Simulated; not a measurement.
# InP: convergence with ecutfock ratio

Input of the first run (ecutfock ratio 1); the others differ in this setting and in those tied to it:

File input.yaml:

```yaml
crystal:
  lattice:
    - [4.1681106533, 0.0, 0.0]
    - [-2.0840553266, 3.6096897115, 0.0]
    - [0.0, 0.0, 6.83999007]
  atoms:
    - { symbol: In, position: [0.3333333333, 0.6666666667, 0.00019625] }
    - { symbol: In, position: [0.6666666667, 0.3333333333, 0.50019625] }
    - { symbol: P, position: [0.3333333333, 0.6666666667, 0.37480475] }
    - { symbol: P, position: [0.6666666667, 0.3333333333, 0.87480475] }
hamiltonian:
  xc: pbe0
  pseudopotentials: { kind: paw }
kpoints:
  mp_grid: { grid: [4, 4, 2] }
scf:
  occupations: { method: gaussian, width: 0.05 }
  exx: { ecutfock_ratio: 1 }
output:
  forces: true
  stress: true
  eigenvalues: true
```

Potentials or basis: built-in PAW.

Command:

```sh
$ dft run input.yaml --threads 2 --pin off --max-ram 5632MiB --backend cpu --events-out ev --progress --plain --runs-dir out
```

Measurements of this composition are mostly on another form, of space group No. 216.

Hardware: 2 threads of Intel(R) Xeon(R) Processor @ 2.50GHz (Skylake/Cascade Lake) (shared host).

Q: The values tried are 1, 2, 3, 4, loosest first. From which on does the energy stay within 1 meV/atom of the tightest run that finished?

A: From 2 on.

| ecutfock ratio | energy less the tightest run, at zero smearing (meV/atom) | SCF cycles | CPU time (s) | peak memory (GiB) |
| --- | --- | --- | --- | --- |
| 1 | 13.51 | 14 | 68 | 0.83 |
| 2 | 0.00 | 14 | 81 | 0.93 |
| 3 | 0.00 | 14 | 87 | 0.98 |
| 4 | 0.00 | 14 | 86 | 0.98 |

The tightest run that finished is the yardstick and may itself not be fully converged.

Caveat, for the tightest run too: the k mesh is coarse (spacing up to 0.46 Å⁻¹), so the values aren't converged, least of all with exact exchange; spin-orbit coupling is left out, which moves the levels of the heavy elements.
